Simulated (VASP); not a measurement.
Wanted: the native input for a VASP 6.6.1 run.

```yaml
Task: single point
Functional: PBEsol
Potentials_or_basis: VASP PAW PBE potentials, release 64 (P, Ru_pv)
Cutoff: 520 eV
k_mesh: 2 × 2 × 2, shifted
Occupations: fermi-dirac, width 0.1034 eV
Spin: no spin polarisation
Dipole_correction: no
Further_INCAR_settings: LREAL = Auto; ALGO = Fast; EDIFF = 1e-06; NBANDS = 87
```

The structure of P2Ru lies in POSCAR:

```
P2Ru
1.0
   -5.1842353534      0.0000000000      2.9086793324
    0.0000000000     -5.9690286276      0.0000000000
    5.1842353534      0.0000000000      5.8173586649
P Ru
12 6
Direct
    0.9040602373      0.6011931294      0.0532165353
    0.2224169372      0.6285409627      0.3821430961
    0.5750198023      0.6131617434      0.7164983329
    0.4490918475      0.3773387833      0.2804714165
    0.7917174764      0.3613463990      0.6202630691
    0.1229549484      0.3818753674      0.9308235567
    0.7231879269      0.8551027845      0.3760117520
    0.0519214086      0.8458319293      0.7095165538
    0.3850738566      0.8870426547      0.0787131512
    0.9342776820      0.1079907704      0.2752393153
    0.2693130273      0.1042390712      0.6201061291
    0.6093628546      0.1364945707      0.9576545267
    0.0149622924     -0.0056597149     -0.0065620005
    0.3074501065     -0.0061016628      0.3383140602
    0.6606710217     -0.0041566227      0.6807090781
    0.8302100753      0.4893392514      0.3340150100
    0.1925630370      0.4765036621      0.6591840206
    0.5123611057      0.4851832988      0.0076419289
```

These files were run (other wordings do the same):

INCAR

```
SYSTEM = P2Ru
PREC     = Accurate       ! precision mode
ENCUT    = 520            ! plane-wave cutoff, eV
EDIFF    = 1E-6           ! SCF threshold, eV
ISMEAR   = -1             ! smearing method
SIGMA    = 0.1034         ! smearing width, eV
LREAL    = Auto         
LASPH    = .True.         ! aspherical terms in the spheres
NELM     = 100            ! most SCF steps
ALGO     = Fast           ! electronic algorithm
ISIF     = 2              ! what is computed and relaxed
LWAVE    = .False.        ! write WAVECAR
LCHARG   = .False.        ! write CHGCAR
GGA      = PS             ! functional
NBANDS   = 87             ! bands
```

KPOINTS

```
Automatic mesh
0
Gamma
  2 2 2
  0.5 0.5 0.5
```

Potentials or basis: VASP PAW PBE potentials, release 64 (P, Ru_pv).

The run is started by

```bash
$ cat potpaw_PBE.64/P/POTCAR potpaw_PBE.64/Ru_pv/POTCAR > POTCAR
$ mpirun -np 1 vasp_std > vasp.out
```

Results of the run:

The pressure is -6.7 GPa. The largest force is 3.068 eV/Å and the band gap on the k mesh is 0.77 eV, indirect (least direct gap 0.88 eV).

Caveat: the PAW data sets were made with another functional, which shifts forces and pressure a little.

It took 87 s on 1 thread of Intel(R) Xeon(R) 6975P-C (Granite Rapids), with other jobs on the host, peak memory 0.37 GiB.
